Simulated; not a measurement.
Relaxed structure of (CH3)2NH on the (100) surface of W, one molecule per 39.9 Å² (the molecule's atoms stand last):

```xyz
26
Lattice="6.3187 0.0000 0.0000 0.0000 6.3187 0.0000 0.0000 0.0000 24.3056" Properties=species:S:1:pos:R:3 pbc="T T T"
W     1.5797    4.7391    8.0000
W     1.5797    1.5797    8.0000
W     4.7391    4.7391    8.0000
W     4.7391    1.5797    8.0000
W     3.1594    3.1594    9.5797
W     3.1594    0.0000    9.5797
W     0.0000    3.1594    9.5797
W     0.0000    0.0000    9.5797
W     4.7656    1.6083   11.1871
W     4.7097    4.7036   11.1994
W     1.5433    1.5486   11.1835
W     1.6075    4.7713   11.1861
W    -0.1930   -0.1752   12.6722
W     0.1884    3.3178   12.7457
W     3.3419    0.2030   12.6850
W     2.9370    2.9703   12.6827
C     0.1945    2.1622   15.7065
N    -0.3173    3.3198   14.9478
C    -0.0842    4.5869   15.6623
H    -0.1904    2.1677   16.7408
H     1.2921    2.1840   15.6995
H    -0.1368    1.2457   15.1951
H    -1.3421    3.1938   14.8307
H    -0.4126    4.5228   16.7146
H    -0.6762    5.3771   15.1587
H     0.9821    4.8406   15.6129
```

All numbers below come from DFT PBE+D3(BJ), scalar-relativistic, plane waves, PAW. Plane waves to 420 eV, a k mesh through Γ of 3×3×1 on the computed 26-atom cell and Gaussian smearing (0.10 eV); no spin polarisation. A dipole correction removes the field between periodic images along c.

The slab and the molecular layer are also computed alone at these places.

Q: How does the adsorption energy per molecule split into interaction and deformation?

A: E_ads = -1.886 eV: interaction of the rigid parts -1.753 eV, deformation of the slab -0.148 eV, deformation of the molecule with its lateral interactions +0.014 eV.

Q: How much charge moves across the plane at z = 13.79 Å, midway between slab and molecule?

A: About 0.02 electrons a cell move down to the slab; half the integral of |Δρ| is 0.62 e.

Q: How does the density difference (whole less rigid parts, positive where electrons gather), summed over the plane, run along c?

A: (z (Å), Δρ (e/Å)): (6.08, -0.001), (6.21, -0.001), (6.48, -0.001), (6.62, -0.001), (6.89, 0.001), (7.02, 0.002), (7.16, 0.004), (7.43, 0.009), (7.56, 0.008), (7.83, -0.010), (7.97, -0.015), (8.10, -0.013), (8.37, 0.003), (8.51, 0.007), (8.78, 0.006), (8.91, 0.004), (9.05, -0.001), (9.32, -0.004), (9.45, 0.000), (9.72, 0.000), (9.86, -0.011), (10.13, -0.019), (10.26, -0.009), (10.40, 0.004), (10.67, 0.025), (10.80, 0.035), (11.07, 0.040), (11.21, 0.028), (11.34, 0.006), (11.61, -0.039), (11.75, -0.052), (12.02, -0.027), (12.15, 0.010), (12.29, 0.034), (12.56, -0.012), (12.69, -0.028), (12.96, 0.014), (13.10, 0.001), (13.23, -0.032), (13.50, -0.002), (13.64, 0.068), (13.91, 0.192), (14.04, 0.215), (14.18, 0.203), (14.45, 0.067), (14.58, -0.029), (14.85, -0.034), (14.99, 0.024), (15.12, 0.007), (15.39, -0.092), (15.53, -0.108), (15.80, -0.080), (15.93, -0.056), (16.20, -0.022), (16.34, -0.017), (16.47, -0.018), (16.74, -0.029), (16.88, -0.032), (17.15, -0.028), (17.28, -0.024), (17.42, -0.020), (17.69, -0.013), (17.82, -0.010), (18.09, -0.006), (18.23, -0.004), (18.36, -0.003), (18.63, -0.002), (18.77, -0.001), (19.04, -0.001), (19.17, 0.000)

Wall-clock times, where recorded: PBE+D3(BJ) cell relaxation, 1.4 s; PBE+D3(BJ) single point (3 runs, 10 to 26 atoms), 3 to 16 s each; PBE+D3(BJ) relaxation (4 runs, 10 to 26 atoms), 25 s to 13 min each. They ran on 4 threads of various Intel Xeon processors. Launch command of the longest: `dft run input.yaml --threads 4 --pin off --max-ram 10240MiB --backend cpu --events-out ev --progress --plain --runs-dir out`. The times give a sense of scale, and aren't a controlled comparison. The hosts were shared, so the times are rough. The program was a development build.
